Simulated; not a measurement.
BaHCl:

```xyz
6
Lattice="4.4080 0.0000 0.0000 0.0000 4.4080 0.0000 0.0000 0.0000 7.2020" Properties=species:S:1:pos:R:3 pbc="T T T"
Ba    2.2040    0.0000    5.6536
Ba    0.0000    2.2040    1.5484
Cl    2.2040    0.0000    2.5207
Cl    0.0000    2.2040    4.6813
H     2.2040    2.2040    0.0000
H     0.0000    0.0000    0.0000
```

| Quantity | Value |
| --- | --- |
| Program | unnamed code |
| Task | relaxation of cell and atoms |
| Functional | r2SCAN |
| Potentials or basis | built-in PAW |
| Cutoff | 500 eV (not typed: the program's choice for these potentials) |
| k mesh | 6 × 6 × 4 |
| Occupations | fermi-dirac, width 0.05 eV |
| Spin | no spin polarisation |

At the start: volume 23.32 Å³/atom.

Q: How do energy, volume and symmetry change on relaxing?

A: It ends after 5 steps and the volume is 23.35 Å³/atom (+0.1 %); space group P4/nmm (No. 129, to 0.05 Å).

The path:
```tsv
step	energy change (eV)	largest force (eV/Å)	volume (Å³)
1	0.0000	0.3678	139.94
2	-0.0223	0.0267	139.98
3	-0.0227	0.0073	140.05
4	-0.0229	0.0040	140.07
5	-0.0229	0.0040	140.07
```

Final structure:
```cif
data_structure
_symmetry_space_group_name_H-M 'P 1'
_symmetry_Int_Tables_number 1
_cell_length_a 4.4034
_cell_length_b 4.4034
_cell_length_c 7.2240
_cell_angle_alpha 90.000
_cell_angle_beta 90.000
_cell_angle_gamma 90.000
_cell_volume 140.07
loop_
_atom_site_label
_atom_site_type_symbol
_atom_site_fract_x
_atom_site_fract_y
_atom_site_fract_z
_atom_site_occupancy
Ba1 Ba 0.50000 0.00000 0.79254 1
Ba2 Ba 0.00000 0.50000 0.20746 1
Cl1 Cl 0.50000 0.00000 0.34569 1
Cl2 Cl 0.00000 0.50000 0.65431 1
H1 H 0.50000 0.50000 0.00000 1
H2 H 0.00000 0.00000 0.00000 1
```

Caveat: the plane-wave basis is chosen anew once the cell has moved, so the energies of steps on either side of that aren't comparable; the PAW data sets come from PBE, with cores solved anew for the run's functional, which leaves a small shift of forces and pressure.

The r2SCAN cell relaxation behind this (6 atoms in its input) took 2.1 min of wall time on 2 threads of Intel Xeon at 2.5 GHz (Skylake/Cascade Lake), with a peak memory of 0.79 GiB. The command was `dft run input.yaml --threads 2 --pin off --max-ram 5632MiB --backend cpu --events-out ev --progress --plain --runs-dir out`. The host was shared, and the program was a development build.
